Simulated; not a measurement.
## Trigonal deformation path in YAs

All numbers below come from DFT PBE, scalar-relativistic, plane waves, PAW. Settings: plane waves to 420 eV, k-mesh 16×16×16 (Γ-centred), Gaussian smearing 0.15 eV. No spin polarisation. Energies are free energies at this smearing, counted from the undisturbed cell; pressure is positive in compression.

The starting cell (as given, not relaxed at this level; it stands at 1.6 GPa, and it needn't be the usual structure):

```
Y As
1.0
     0.00000    2.89300    2.89300
     2.89300    0.00000    2.89300
     2.89300    2.89300    0.00000
Y As
1 1
Direct
  0.00000 0.00000 0.00000
  0.50000 0.50000 0.50000
```

At fixed volume and fractional coordinates, lengths along (0.577, 0.577, 0.577) are scaled against those across it; ρ is that ratio over its starting value. The cell is metallic on the mesh throughout. At ρ = 0.500 the cell becomes cubic (Pm-3m), and there the slope of the energy vanishes by symmetry.

```csv
ρ,ΔE (meV/atom),pressure (GPa)
0.500,507.9,-3.8
0.710,275.3,-1.2
1.000,0.0,1.6
2.000,?,?
```

Give the withheld values.

ΔE (meV/atom) at ρ = 2.000: 1245.6; pressure (GPa) at ρ = 2.000: -2.3.

Time and hardware: 4 of the runs behind this (PBE single point; inputs of 2 atoms) took 4.8 to 13 s of wall time each, on one thread (processor not recorded). The program was a development build.
